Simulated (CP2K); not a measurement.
# CHF3 (SMILES FC(F)F) at BLYP-D3(BJ)/DZVP-MOLOPT-SR-GTH (core potential)

Aim: the energy change on altering one bond length of CHF3 at BLYP-D3(BJ)/DZVP-MOLOPT-SR-GTH (core potential), from 2 runs. 

The results are computed with CP2K 2026.2.

1 further run of the same task is left out (it didn't finish).

**The experiment to reproduce.**

NIST CCCBDB quotes, for the gas: dipole moment 1.65 D.

The runs below are set against these values where they give the same quantity.

**1. Starting point**

CHF3 has 5 atoms, charge 0, and is taken as a singlet. SMILES: `FC(F)F`. The shape is that of a PBE0-D4/def2-TZVP optimisation.

Bond lengths: F1–C2 1.331 Å, C2–F3 1.331 Å, C2–F4 1.331 Å, C2–H5 1.093 Å. Angles: F1–C2–F3 108.5°, F1–C2–F4 108.5°, F3–C2–F4 108.5°, F1–C2–H5 110.4°, F3–C2–H5 110.4°, F4–C2–H5 110.4°.

**2. The energy at BLYP-D3(BJ)/DZVP-MOLOPT-SR-GTH (core potential)**

qs.inp

```
&GLOBAL
  PROJECT qs
  RUN_TYPE ENERGY
  PRINT_LEVEL MEDIUM
&END GLOBAL

&FORCE_EVAL
  METHOD QUICKSTEP
  &DFT
    BASIS_SET_FILE_NAME BASIS_MOLOPT
    POTENTIAL_FILE_NAME GTH_POTENTIALS
    CHARGE 0
    MULTIPLICITY 1
    &QS
      METHOD GPW
      EPS_DEFAULT 1.0E-10
    &END QS
    &MGRID
      CUTOFF 400
      REL_CUTOFF 50
      NGRIDS 4
    &END MGRID
    &POISSON
      PERIODIC NONE
      POISSON_SOLVER WAVELET
    &END POISSON
    &SCF
      SCF_GUESS ATOMIC
      EPS_SCF 1.0E-06
      MAX_SCF 30
      &OT ON
        MINIMIZER DIIS
        PRECONDITIONER FULL_ALL
      &END OT
      &OUTER_SCF
        EPS_SCF 1.0E-06
        MAX_SCF 8
      &END OUTER_SCF
    &END SCF
    &XC
      &XC_FUNCTIONAL BLYP
      &END XC_FUNCTIONAL
      &VDW_POTENTIAL
        POTENTIAL_TYPE PAIR_POTENTIAL
        &PAIR_POTENTIAL
          TYPE DFTD3(BJ)
          PARAMETER_FILE_NAME dftd3.dat
          REFERENCE_FUNCTIONAL BLYP
          R_CUTOFF 15
        &END PAIR_POTENTIAL
      &END VDW_POTENTIAL
    &END XC
    &PRINT
      &MOMENTS
        PERIODIC F
        REFERENCE COM
        MAX_MOMENT 1
      &END MOMENTS
      &MO_CUBES
        NLUMO 5
        NHOMO -1
        WRITE_CUBE F
      &END MO_CUBES
      &HIRSHFELD OFF
      &END HIRSHFELD
    &END PRINT
  &END DFT
  &SUBSYS
    &CELL
      ABC [angstrom] 12.1 12.1 12.1
      PERIODIC NONE
    &END CELL
    &COORD
      SCALED T
      F    0.43338512   0.46000661   0.58837231
      C    0.49025702   0.49191240   0.49974669
      F    0.57520331   0.42330661   0.48616901
      F    0.42479669   0.48435455   0.41162769
      H    0.51958512   0.57669339   0.50999876
    &END COORD
    &KIND F
      BASIS_SET DZVP-MOLOPT-SR-GTH-q7
      POTENTIAL GTH-BLYP-q7
    &END KIND
    &KIND C
      BASIS_SET DZVP-MOLOPT-SR-GTH-q4
      POTENTIAL GTH-BLYP-q4
    &END KIND
    &KIND H
      BASIS_SET DZVP-MOLOPT-SR-GTH-q1
      POTENTIAL GTH-BLYP-q1
    &END KIND
  &END SUBSYS
&END FORCE_EVAL
```

Run with:

```sh
$ OMP_NUM_THREADS=1 cp2k.psmp qs.inp > qs.out
```

What it wrote:

```text
CP2K| version string:                                       CP2K version 2026.2
[...]
 GLOBAL| Method name                                                        CP2K
[...]
 GLOBAL| Run type                                                         ENERGY
[...]
 DFT| Spin restricted Kohn-Sham (RKS) calculation                            RKS
 DFT| Multiplicity                                                             1
[...]
 DFT| Charge                                                                   0
[...]
 FUNCTIONAL| BECKE88:
 FUNCTIONAL| LYP:
[...]
 QS| Method:                                                                 GPW
[...]
 QS| Density cutoff [a.u.]:                                                200.0
[...]
 QS| Relative density cutoff [a.u.]:                                        25.0
[...]
                             - Atoms:                                          5
[...]
                             - Spherical basis functions:                     57
[...]
 Number of electrons:                                                         26
[...]
     1 OT DIIS     0.15E+00    2.7     0.22685254       -76.9800069933 -7.70E+01
[...]
    22 OT DIIS     0.15E+00    2.1     0.00000086       -78.9926312680 -3.81E-11
  *** SCF run converged in    22 steps ***
[...]
  Overlap energy of the core charge distribution:               0.00000029544015
  Self energy of the core charge distribution:               -208.68171760847190
  Core Hamiltonian energy:                                     59.32699592834025
  Hartree energy:                                              86.43558987734644
  Exchange-correlation energy:                                -16.07016248190931
  Dispersion energy:                                           -0.00333727875653
  Total energy:                                               -78.99263126801091
[...]
                     Mulliken Population Analysis
 #  Atom  Element  Kind  Atomic population                           Net charge
       1     F        1          7.143756                             -0.143756
       2     C        2          3.659035                              0.340965
       3     F        1          7.143278                             -0.143278
       4     F        1          7.142733                             -0.142733
       5     H        3          0.911198                              0.088802
 # Total charge                             26.000000                 -0.000000
[...]
  Dipole moment [Debye]
    X=  0.4755791E+00 Y=  0.1375036E+01 Z=  0.1607773E+00  Total=      1.4638128
[...]
 WARNING : did not converge in ot_eigensolver
 number of iterations          299  exceeded maximum
 current gradient / target gradient   1.7997810541316918E-004  /    1.0000000000000001E-005
[...]
 HOMO - LUMO gap [eV] :   12.034019
 ENERGY| Total FORCE_EVAL ( QS ) energy [hartree]            -78.992631268010911
[...]
```

It took 50 s on 1 thread of Arm Neoverse V2, shared host; peak memory 1.2 GiB.

**3. The distorted shape at the same level**

qs.inp

```
&GLOBAL
 PROJECT_NAME qs
 RUN_TYPE ENERGY
 PRINT_LEVEL MEDIUM
&END
&FORCE_EVAL
 METHOD QUICKSTEP
 &DFT
  BASIS_SET_FILE_NAME BASIS_MOLOPT
  POTENTIAL_FILE_NAME GTH_POTENTIALS
  # Quickstep
  &QS
   METHOD GPW
   EPS_DEFAULT 1.0E-10
  &END
  # real-space grids
  &MGRID
   CUTOFF 400
   REL_CUTOFF 50
   NGRIDS 4
  &END
  # no periodic images
  &POISSON
   PERIODIC NONE
   POISSON_SOLVER WAVELET
  &END
  # self-consistent field
  &SCF
   SCF_GUESS ATOMIC
   EPS_SCF 1.0E-06
   MAX_SCF 40
   &OT
    MINIMIZER CG
    PRECONDITIONER FULL_SINGLE_INVERSE
   &END
   &OUTER_SCF
    EPS_SCF 1.0E-06
    MAX_SCF 10
   &END
  &END
  &XC
   &XC_FUNCTIONAL BLYP
   &END
   &VDW_POTENTIAL
    POTENTIAL_TYPE PAIR_POTENTIAL
    &PAIR_POTENTIAL
     TYPE DFTD3(BJ)
     PARAMETER_FILE_NAME dftd3.dat
     REFERENCE_FUNCTIONAL BLYP
     R_CUTOFF 15
    &END
   &END
  &END
  # extra output
  &PRINT
   &MOMENTS
    PERIODIC F
    REFERENCE COM
    MAX_MOMENT 1
   &END
   &MO_CUBES
    NLUMO 3
    NHOMO -1
    WRITE_CUBE F
   &END
   &HIRSHFELD OFF
   &END
  &END
 &END
 &SUBSYS
  &CELL
   ABC 13.1 13.1 13.1
   PERIODIC NONE
  &END
  &COORD
   F      5.743960     5.450586     7.619305
   C      6.432110     5.836646     6.546935
   F      7.459960     5.006516     6.382645
   F      5.640040     5.745196     5.480695
   H      7.212813     8.093484     6.819841
  &END
  &KIND F
   BASIS_SET DZVP-MOLOPT-SR-GTH-q7
   POTENTIAL GTH-BLYP-q7
  &END
  &KIND C
   BASIS_SET DZVP-MOLOPT-SR-GTH-q4
   POTENTIAL GTH-BLYP-q4
  &END
  &KIND H
   BASIS_SET DZVP-MOLOPT-SR-GTH-q1
   POTENTIAL GTH-BLYP-q1
  &END
 &END
&END
```

Run with:

```sh
$ OMP_NUM_THREADS=1 cp2k.psmp -i qs.inp -o qs.out
```

What it wrote:

```text
CP2K| version string:                                       CP2K version 2026.2
[...]
 GLOBAL| Method name                                                        CP2K
[...]
 GLOBAL| Run type                                                         ENERGY
[...]
 DFT| Spin restricted Kohn-Sham (RKS) calculation                            RKS
 DFT| Multiplicity                                                             1
[...]
 DFT| Charge                                                                   0
[...]
 FUNCTIONAL| BECKE88:
 FUNCTIONAL| LYP:
[...]
 QS| Method:                                                                 GPW
[...]
 QS| Density cutoff [a.u.]:                                                200.0
[...]
 QS| Relative density cutoff [a.u.]:                                        25.0
[...]
                             - Atoms:                                          5
[...]
                             - Spherical basis functions:                     57
[...]
 Number of electrons:                                                         26
[...]
     1 OT CG       0.80E-01    3.3     0.20437020       -76.2448951552 -7.62E+01
[...]
    28 OT CG       0.12E+00    2.5     0.00000082       -78.7964020889 -6.06E-11
  *** SCF run converged in    28 steps ***
[...]
  Overlap energy of the core charge distribution:               0.00000001062912
  Self energy of the core charge distribution:               -208.68171760847190
  Core Hamiltonian energy:                                     59.02291911345155
  Hartree energy:                                              86.77006789187783
  Exchange-correlation energy:                                -15.90408843574267
  Dispersion energy:                                           -0.00358306067153
  Total energy:                                               -78.79640208892761
[...]
                     Mulliken Population Analysis
 #  Atom  Element  Kind  Atomic population                           Net charge
       1     F        1          7.139023                             -0.139023
       2     C        2          3.728225                              0.271775
       3     F        1          7.140986                             -0.140986
       4     F        1          7.140821                             -0.140821
       5     H        3          0.850945                              0.149055
 # Total charge                             26.000000                 -0.000000
[...]
  Dipole moment [Debye]
    X=  0.4654685E+00 Y=  0.1375206E+01 Z=  0.1594368E+00  Total=      1.4605731
[...]
 HOMO - LUMO gap [eV] :    2.422037
 ENERGY| Total FORCE_EVAL ( QS ) energy [hartree]            -78.796402088927607
[...]
```

Run time: 1.9 min. Hardware: 1 thread of Arm Neoverse V2, shared host; peak memory 1.4 GiB.

**4. Results**

At BLYP-D3(BJ)/DZVP-MOLOPT-SR-GTH (core potential):

```
                                                         quantity         value
                                        first shape: total energy  -78.99263 Eh
                                       first shape: dipole moment        1.46 D
                                         first shape: HOMO energy      -9.42 eV
                                         first shape: LUMO energy       2.62 eV
                                       first shape: HOMO–LUMO gap      12.03 eV
                                   first shape: dispersion energy  -8.76 kJ/mol
                                    distorted shape: total energy  -78.79640 Eh
                                   distorted shape: dipole moment        1.46 D
                                     distorted shape: HOMO energy      -6.08 eV
                                     distorted shape: LUMO energy      -3.65 eV
                                   distorted shape: HOMO–LUMO gap       2.42 eV
                               distorted shape: dispersion energy  -9.41 kJ/mol
energy change with the C2–H5 bond stretched from 1.093 to 2.404 Å      5.340 eV
```

**Reading.** One bond (distorted shape) is far stretched, which a spin-restricted single reference describes badly; a broken-symmetry solution may lie lower. With the C2–H5 bond stretched from 1.093 to 2.404 Å the energy rises by 5.34 eV (123 kcal/mol). The first shape isn't relaxed at this level, so the change isn't measured from a minimum. A restricted reference can't describe the breaking bond well at this length. The measured dipole moment is 1.65 D (NIST CCCBDB); the computed value is 0.19 D (11 %) too low.
